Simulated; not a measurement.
## SiO2: consecutive steps of a trajectory

Computed with DFT PBE, scalar-relativistic, plane waves, PAW. The runs took a 420 eV cutoff, a shifted (0.5, 0.5, 0.5 steps) 2×2×2 mesh and Fermi–Dirac smearing (0.039 eV). The mesh is coarse. No spin polarisation.

18 atoms, starting at 1.01 times the perfect crystal's volume (space group I-42d, the cell as given, not relaxed at this level); constant energy, velocities drawn at 450 K, fixed cell; 34 steps of 4 fs. The run is short and not equilibrated. The time step is on the long side.

Positions in Å, velocities in 0.01 Å/fs, forces in eV/Å; dE is the potential energy from the first frame shown.

```xyz
18
Lattice="-4.7639 0.0000 0.0000 0.0000 0.0000 -7.5129 2.3819 -7.1458 3.7564" Properties=species:S:1:pos:R:3:v100:R:3:forces:R:3 pbc="T T T" time_fs=44.00 dE_eV=0.0000 T_K=262
Si   -2.2977   -2.3909   -3.7761   -0.0446    0.0337    0.1148   -0.7843   -0.5984    0.3689
Si   -0.0394   -4.7762   -0.0147   -0.0765   -0.0089   -0.2224   -0.6117    0.1154   -0.8139
Si   -0.0044    0.0409    0.0412   -0.4302   -0.0592   -0.0447    0.3711   -0.4284   -0.7940
Si    0.0167   -7.0919    1.9461    0.4649    0.1608    0.0402   -0.6016   -2.4724   -0.4056
Si    0.1083   -2.3845   -5.6697    0.6636    0.0541    0.2117   -0.5862    0.7992   -0.4339
Si   -2.4256   -4.7921   -1.9005    0.3986    0.2623   -0.2632   -0.1483   -0.1045    0.4812
O     1.0825   -6.4944    2.9979    0.6390   -0.5696   -0.2337    0.4803   -0.0503   -0.0710
O    -3.5081   -1.8065   -4.7058    0.5145   -0.3544    0.0093    0.5782    0.0985    0.0329
O    -1.3424   -4.1755   -0.8368   -0.6716   -0.0773    0.8151    0.2773   -0.4488   -0.0875
O    -1.8107   -1.2714   -2.7210   -0.4488    0.0500    0.2288    0.0620    1.5547    0.8571
O     0.5656   -3.5590    0.8458   -0.3656   -0.1463   -0.1181    0.7983   -0.1467    0.0737
O    -1.7076   -5.9961   -2.7510   -0.6455   -0.1819    0.2274   -0.1991    0.4583    0.1583
O    -3.6895   -0.5455   -1.0453   -0.7221   -0.2249   -0.2266    0.2173    0.4360    0.3914
O    -1.1131   -2.8909   -4.7666   -0.1452    0.0254    0.0509   -0.7740   -0.6287    1.0081
O     1.0530   -5.4062   -1.0530    0.3515    0.0485   -0.4026    0.4258    0.4262   -0.1258
O    -0.5393   -5.9392    0.9968    0.0900    0.2108   -0.2808   -0.1176    0.5825   -0.7044
O    -0.5166   -1.1883   -6.5852   -0.4412    0.1019    0.2017   -0.1222   -0.3888    0.3990
O    -2.9791   -3.6770   -2.9449    0.1321    0.3404    0.0158    0.7347    0.7962   -0.3346
18
Lattice="-4.7639 0.0000 0.0000 0.0000 0.0000 -7.5129 2.3819 -7.1458 3.7564" Properties=species:S:1:pos:R:3:v100:R:3:forces:R:3 pbc="T T T" time_fs=48.00 dE_eV=0.0504 T_K=240
Si   -2.3017   -2.3912   -3.7705   -0.0986   -0.0329    0.1798   -0.0016   -0.3709    0.5779
Si   -0.0441   -4.7763   -0.0258   -0.1258    0.0063   -0.3514   -0.1062    0.1064   -1.0640
Si   -0.0206    0.0373    0.0372   -0.3183   -0.1481   -0.1059    1.2568   -0.8648   -0.0981
Si    0.0337   -7.0923    1.9465    0.2950   -0.1545   -0.0278   -1.8710   -2.1168   -0.5835
Si    0.1332   -2.3801   -5.6624    0.5006    0.1392    0.1376   -1.7870    0.4395   -0.6448
Si   -2.4100   -4.7819   -1.9097    0.3444    0.2515   -0.1780   -0.6414   -0.0524    0.7582
O     1.1104   -6.5174    2.9882    0.6241   -0.5094   -0.3018   -0.6036    0.5489   -0.4940
O    -3.4847   -1.8202   -4.7053    0.5958   -0.2833   -0.0146    0.0953    0.4908   -0.2309
O    -1.3679   -4.1807   -0.8046   -0.5848   -0.1678    0.7566    0.4424   -0.3017   -0.3980
O    -1.8283   -1.2619   -2.7077   -0.4131    0.3758    0.3948    0.2347    1.1462    0.5192
O     0.5548   -3.5655    0.8415   -0.1593   -0.1336   -0.0703    0.9120    0.2520    0.3221
O    -1.7344   -6.0011   -2.7411   -0.6490   -0.0924    0.2284    0.1698    0.2832   -0.1500
O    -3.7174   -0.5524   -1.0525   -0.5584   -0.0819   -0.1703    1.1396    0.7497    0.0757
O    -1.1227   -2.8929   -4.7597   -0.2260   -0.0971    0.2473    0.1041   -0.3873    0.6197
O     1.0691   -5.4022   -1.0697    0.3783    0.1731   -0.3952   -0.2034    0.6067    0.1874
O    -0.5363   -5.9280    0.9822    0.0851    0.2415   -0.3552    0.0770   -0.3279    0.0871
O    -0.5348   -1.1861   -6.5752   -0.4354   -0.0152    0.3198    0.1709   -0.5824    0.5803
O    -2.9702   -3.6596   -2.9459    0.2945    0.4823   -0.0323    0.6117    0.3807   -0.0644
18
Lattice="-4.7639 0.0000 0.0000 0.0000 0.0000 -7.5129 2.3819 -7.1458 3.7564" Properties=species:S:1:pos:R:3:v100:R:3:forces:R:3 pbc="T T T" time_fs=52.00 dE_eV=0.1645 T_K=192
Si   -2.3056   -2.3935   -3.7618   -0.0435   -0.0412    0.2655    0.8039    0.2498    0.6685
Si   -0.0495   -4.7757   -0.0428   -0.1043    0.0226   -0.4742    0.4197    0.1307   -0.7229
Si   -0.0299    0.0290    0.0327   -0.1164   -0.2801   -0.0738    1.6815   -1.0563    0.5665
Si    0.0403   -7.1043    1.9438   -0.0068   -0.3679   -0.1034   -2.5205   -0.9895   -0.5172
Si    0.1483   -2.3733   -5.6587    0.2127    0.1610    0.0558   -2.4026   -0.1236   -0.5449
Si   -2.3980   -4.7720   -1.9147    0.2319    0.2494   -0.0690   -0.9955    0.0212    0.8289
O     1.1325   -6.5352    2.9738    0.3794   -0.3375   -0.4575   -1.4253    0.8768   -0.7969
O    -3.4604   -1.8291   -4.7070    0.5494   -0.1300   -0.1087   -0.4801    0.7802   -0.5494
O    -1.3892   -4.1889   -0.7763   -0.4741   -0.2133    0.6210    0.4759   -0.0755   -0.7261
O    -1.8437   -1.2413   -2.6894   -0.3306    0.5203    0.4229    0.4488    0.0526   -0.2863
O     0.5528   -3.5696    0.8402    0.0536   -0.0492    0.0151    0.8535    0.4481    0.3863
O    -1.7595   -6.0035   -2.7327   -0.5744   -0.0540    0.1560    0.4490    0.0354   -0.4502
O    -3.7342   -0.5520   -1.0590   -0.2326    0.0983   -0.1595    1.5614    0.7444    0.0133
O    -1.1312   -2.8987   -4.7468   -0.1058   -0.1637    0.3576    0.8929   -0.1643    0.2950
O     1.0832   -5.3923   -1.0847    0.2648    0.3279   -0.3275   -0.7378    0.6769    0.3736
O    -0.5325   -5.9199    0.9684    0.1225    0.0842   -0.2708    0.2333   -0.9765    0.6133
O    -0.5514   -1.1895   -6.5596   -0.3693   -0.1274    0.4376    0.3767   -0.3481    0.3964
O    -2.9555   -3.6384   -2.9475    0.4124    0.4941    0.0145    0.3654   -0.2825    0.4522
18
Lattice="-4.7639 0.0000 0.0000 0.0000 0.0000 -7.5129 2.3819 -7.1458 3.7564" Properties=species:S:1:pos:R:3:v100:R:3:forces:R:3 pbc="T T T" time_fs=56.00 dE_eV=0.2130 T_K=171
Si   -2.3052   -2.3945   -3.7493    0.0968    0.0418    0.3295    1.2380    0.9574    0.2635
Si   -0.0525   -4.7744   -0.0638   -0.0248    0.0370   -0.5065    0.7368    0.0777    0.2529
Si   -0.0299    0.0149    0.0313    0.0817   -0.4061    0.0082    1.2028   -0.7781    0.6257
Si    0.0331   -7.1217    1.9383   -0.3531   -0.4032   -0.1485   -2.5198    0.4760   -0.1393
Si    0.1502   -2.3672   -5.6580   -0.1090    0.1046    0.0074   -2.2799   -0.6969   -0.1596
Si   -2.3915   -4.7620   -1.9152    0.0864    0.2431    0.0355   -1.1226   -0.1129    0.6915
O     1.1408   -6.5444    2.9516    0.0505   -0.1437   -0.6149   -1.3018    0.7293   -0.5078
O    -3.4407   -1.8306   -4.7140    0.3974    0.0627   -0.2545   -0.7797    0.8178   -0.6594
O    -1.4058   -4.1978   -0.7549   -0.3591   -0.2039    0.4203    0.4769    0.1540   -0.9378
O    -1.8548   -1.2203   -2.6738   -0.1851    0.3693    0.2415    0.7574   -1.3046   -1.2173
O     0.5591   -3.5694    0.8427    0.2333    0.0449    0.0839    0.6362    0.3322    0.1844
O    -1.7804   -6.0054   -2.7287   -0.4492   -0.0581    0.0338    0.5891   -0.0689   -0.5626
O    -3.7360   -0.5445   -1.0653    0.1232    0.2460   -0.1316    1.3888    0.4801    0.2180
O    -1.1311   -2.9060   -4.7311    0.1519   -0.1846    0.4172    1.2434   -0.0093    0.1992
O     1.0903   -5.3760   -1.0959    0.0503    0.4829   -0.2364   -1.0407    0.6081    0.3820
O    -0.5265   -5.9212    0.9605    0.1880   -0.1478   -0.1351    0.3097   -0.9470    0.5118
O    -0.5644   -1.1963   -6.5402   -0.2730   -0.1505    0.4777    0.4220    0.1564   -0.0644
O    -2.9373   -3.6200   -2.9447    0.4617    0.3550    0.1799    0.0435   -0.8714    0.9192
18
Lattice="-4.7639 0.0000 0.0000 0.0000 0.0000 -7.5129 2.3819 -7.1458 3.7564" Properties=species:S:1:pos:R:3:v100:R:3:forces:R:3 pbc="T T T" time_fs=60.00 dE_eV=0.1489 T_K=198
Si   -2.2979   -2.3902   -3.7354    0.2528    0.1907    0.3114    1.0322    1.2099   -0.5269
Si   -0.0515   -4.7728   -0.0833    0.0722    0.0444   -0.3904    0.6763    0.0311    1.4375
Si   -0.0233   -0.0035    0.0334    0.1749   -0.4664    0.0627    0.1534   -0.0990    0.1688
Si    0.0121   -7.1365    1.9320   -0.6423   -0.2701   -0.1536   -1.6900    1.4615    0.0657
Si    0.1396   -2.3650   -5.6581   -0.3738   -0.0210    0.0188   -1.5741   -1.1314    0.3248
Si   -2.3911   -4.7526   -1.9119   -0.0596    0.1981    0.1131   -1.0015   -0.5420    0.4384
O     1.1365   -6.5467    2.9246   -0.1637   -0.0272   -0.6530   -0.4739    0.2372    0.1918
O    -3.4286   -1.8241   -4.7273    0.2233    0.2308   -0.3886   -0.6637    0.5752   -0.4525
O    -1.4179   -4.2052   -0.7426   -0.2328   -0.1492    0.1964    0.5709    0.2990   -0.9185
O    -1.8585   -1.2118   -2.6701    0.0241   -0.0199   -0.0945    0.9774   -1.9226   -1.5687
O     0.5715   -3.5660    0.8469    0.3496    0.0917    0.0895    0.3286    0.0551   -0.1379
O    -1.7955   -6.0081   -2.7300   -0.3079   -0.0648   -0.0898    0.5827    0.0129   -0.4621
O    -3.7244   -0.5324   -1.0695    0.3693    0.3069   -0.0277    0.6520    0.0248    0.6435
O    -1.1190   -2.9134   -4.7134    0.4346   -0.1788    0.4776    1.1005    0.0571    0.3013
O     1.0873   -5.3537   -1.1036   -0.1999    0.6026   -0.1641   -1.0331    0.3838    0.2171
O    -0.5175   -5.9317    0.9576    0.2571   -0.3085   -0.0805    0.2629   -0.3853   -0.0597
O    -0.5733   -1.2016   -6.5214   -0.1849   -0.0554    0.4004    0.3083    0.6322   -0.5763
O    -2.9186   -3.6100   -2.9331    0.4417    0.1414    0.4009   -0.2088   -0.8995    0.9136
18
Lattice="-4.7639 0.0000 0.0000 0.0000 0.0000 -7.5129 2.3819 -7.1458 3.7564" Properties=species:S:1:pos:R:3:v100:R:3:forces:R:3 pbc="T T T" time_fs=64.00 dE_eV=0.0599 T_K=234
Si   -2.2849   -2.3792   -3.7244    0.3408    0.3132    0.1819    0.2485    0.5727   -1.3577
Si   -0.0467   -4.7709   -0.0950    0.1349    0.0574   -0.1341    0.2359    0.1580    2.2921
Si   -0.0159   -0.0224    0.0364    0.1306   -0.4243    0.0549   -0.7982    0.7109   -0.2824
Si   -0.0183   -7.1433    1.9260   -0.7564   -0.0738   -0.1674    0.0302    1.3960   -0.2675
Si    0.1203   -2.3689   -5.6565   -0.5210   -0.1816    0.0809   -0.5685   -1.2049    0.5791
Si   -2.3963   -4.7461   -1.9062   -0.1746    0.0839    0.1588   -0.6723   -1.1191    0.2266
O     1.1277   -6.5466    2.8994   -0.1865   -0.0327   -0.5411    0.2845   -0.2835    0.7360
O    -3.4229   -1.8121   -4.7451    0.1026    0.3221   -0.4558   -0.3367    0.1824   -0.1043
O    -1.4245   -4.2097   -0.7392   -0.0715   -0.0754    0.0030    0.7659    0.3131   -0.6849
O    -1.8529   -1.2219   -2.6814    0.2515   -0.3754   -0.3819    0.9079   -1.0244   -0.8142
O     0.5870   -3.5621    0.8498    0.3906    0.0787    0.0300    0.0114   -0.1627   -0.3555
O    -1.8050   -6.0106   -2.7359   -0.1800   -0.0442   -0.1777    0.4770    0.1577   -0.2668
O    -3.7064   -0.5200   -1.0675    0.4033    0.2447    0.1850   -0.3700   -0.5405    1.1201
O    -1.0963   -2.9203   -4.6929    0.6401   -0.1707    0.5729    0.6034    0.0104    0.4889
O     1.0743   -5.3277   -1.1091   -0.4125    0.6515   -0.1463   -0.7300    0.0218   -0.0689
O    -0.5059   -5.9459    0.9541    0.2978   -0.3208   -0.1709    0.0750    0.2834   -0.6891
O    -0.5792   -1.2007   -6.5081   -0.1304    0.1078    0.2305    0.1437    0.7209   -0.8322
O    -2.9019   -3.6087   -2.9126    0.3794    0.0097    0.5450   -0.3076   -0.1922    0.2806
18
Lattice="-4.7639 0.0000 0.0000 0.0000 0.0000 -7.5129 2.3819 -7.1458 3.7564" Properties=species:S:1:pos:R:3:v100:R:3:forces:R:3 pbc="T T T" time_fs=68.00 dE_eV=0.0688 T_K=233
Si   -2.2706   -2.3651   -3.7208    0.3055    0.3060   -0.0497   -0.7623   -0.6773   -2.0129
Si   -0.0407   -4.7682   -0.0941    0.1282    0.0989    0.1931   -0.3339    0.4457    2.4704
Si   -0.0129   -0.0374    0.0378   -0.0185   -0.2762    0.0058   -1.3721    1.4454   -0.4331
Si   -0.0484   -7.1424    1.9186   -0.6290    0.0718   -0.2291    1.8243    0.7222   -0.6297
Si    0.0979   -2.3795   -5.6516   -0.5288   -0.3168    0.1458    0.4548   -0.7627    0.3656
Si   -2.4051   -4.7458   -1.8992   -0.2364   -0.0961    0.1811   -0.2274   -1.5018    0.0984
O     1.1216   -6.5493    2.8813   -0.0849   -0.1412   -0.3482    0.5586   -0.6157    0.8634
O    -3.4204   -1.7983   -4.7638    0.0567    0.3197   -0.4475   -0.0440   -0.2025    0.1727
O    -1.4236   -4.2112   -0.7424    0.1286   -0.0105   -0.1279    0.8932    0.2251   -0.4005
O    -1.8384   -1.2418   -2.7006    0.4458   -0.4084   -0.4141    0.7030    0.7505    0.5471
O     0.6027   -3.5598    0.8493    0.3617    0.0366   -0.0512   -0.2513   -0.1865   -0.3180
O    -1.8099   -6.0116   -2.7442   -0.0826    0.0059   -0.2209    0.3312    0.2579   -0.0913
O    -3.6921   -0.5128   -1.0547    0.2395    0.0583    0.4707   -0.9880   -1.0049    1.2489
O    -1.0678   -2.9271   -4.6676    0.7121   -0.1871    0.7093   -0.0064   -0.1465    0.6422
O     1.0543   -5.3016   -1.1153   -0.5373    0.6084   -0.1956   -0.3049   -0.3785   -0.3400
O    -0.4937   -5.9574    0.9439    0.2836   -0.2073   -0.3735   -0.1929    0.6572   -0.9908
O    -0.5837   -1.1929   -6.5029   -0.1093    0.2228    0.0547    0.0310    0.2332   -0.6256
O    -2.8882   -3.6093   -2.8895    0.3046    0.0757    0.5105   -0.3129    0.7393   -0.5669
```

Q: What is the next frame?

A:
```xyz
18
Lattice="-4.7639 0.0000 0.0000 0.0000 0.0000 -7.5129 2.3819 -7.1458 3.7564" Properties=species:S:1:pos:R:3:v100:R:3:forces:R:3 pbc="T T T" time_fs=72.00 dE_eV=0.0753 T_K=234
Si   -2.2605   -2.3547   -3.7284    0.1504    0.1581   -0.3245   -1.4949   -1.4742   -1.9873
Si   -0.0365   -4.7630   -0.0796    0.0608    0.1792    0.4874   -0.6471    0.7235    1.8128
Si   -0.0174   -0.0445    0.0368   -0.2206   -0.0467   -0.0432   -1.5687    1.8940   -0.2803
Si   -0.0686   -7.1376    1.9077   -0.3270    0.1182   -0.3010    2.5702   -0.0468   -0.4177
Si    0.0780   -2.3943   -5.6448   -0.4113   -0.3672    0.1598    1.2556    0.0284   -0.1617
Si   -2.4152   -4.7538   -1.8917   -0.2395   -0.2873    0.1814    0.1826   -1.2808   -0.0941
O     1.1209   -6.5579    2.8715    0.0271   -0.2927   -0.1640    0.3698   -0.6405    0.6637
O    -3.4183   -1.7865   -4.7809    0.0644    0.2365   -0.3920    0.1082   -0.4877    0.2879
O    -1.4142   -4.2106   -0.7494    0.3280    0.0292   -0.2052    0.7603    0.1037   -0.2402
O    -1.8172   -1.2545   -2.7145    0.5844   -0.0844   -0.1860    0.4462    1.9360    1.3440
O     0.6160   -3.5592    0.8457    0.2832    0.0128   -0.0917   -0.3998   -0.0107   -0.0176
O    -1.8116   -6.0102   -2.7535   -0.0203    0.0723   -0.2290    0.1846    0.2926    0.0240
O    -3.6873   -0.5153   -1.0298    0.0519   -0.1938    0.7008   -0.5678   -1.0853    0.6587
O    -1.0394   -2.9353   -4.6361    0.6612   -0.2463    0.8603   -0.4154   -0.3441    0.6099
O     1.0313   -5.2791   -1.1247   -0.5779    0.4833   -0.2839   -0.0311   -0.6588   -0.3925
O    -0.4833   -5.9625    0.9242    0.2047   -0.0686   -0.5802   -0.4611    0.4928   -0.7229
O    -0.5879   -1.1829   -6.5038   -0.1094    0.1817   -0.0312   -0.0319   -0.5743   -0.0867
O    -2.8776   -3.6027   -2.8718    0.2355    0.3014    0.3214   -0.2598    1.1321   -1.0002
```

Wall times with 18 atoms in the input: PBE single point, 3.4 s; PBE dynamics run, 96 s. They ran on 4 threads (processor not recorded). Launch command: `dft run input.yaml --threads 4 --pin off --max-ram 5120MiB --backend cpu --events-out ev --progress --plain --runs-dir out`. This isn't a like-for-like benchmark. The program was a development build.
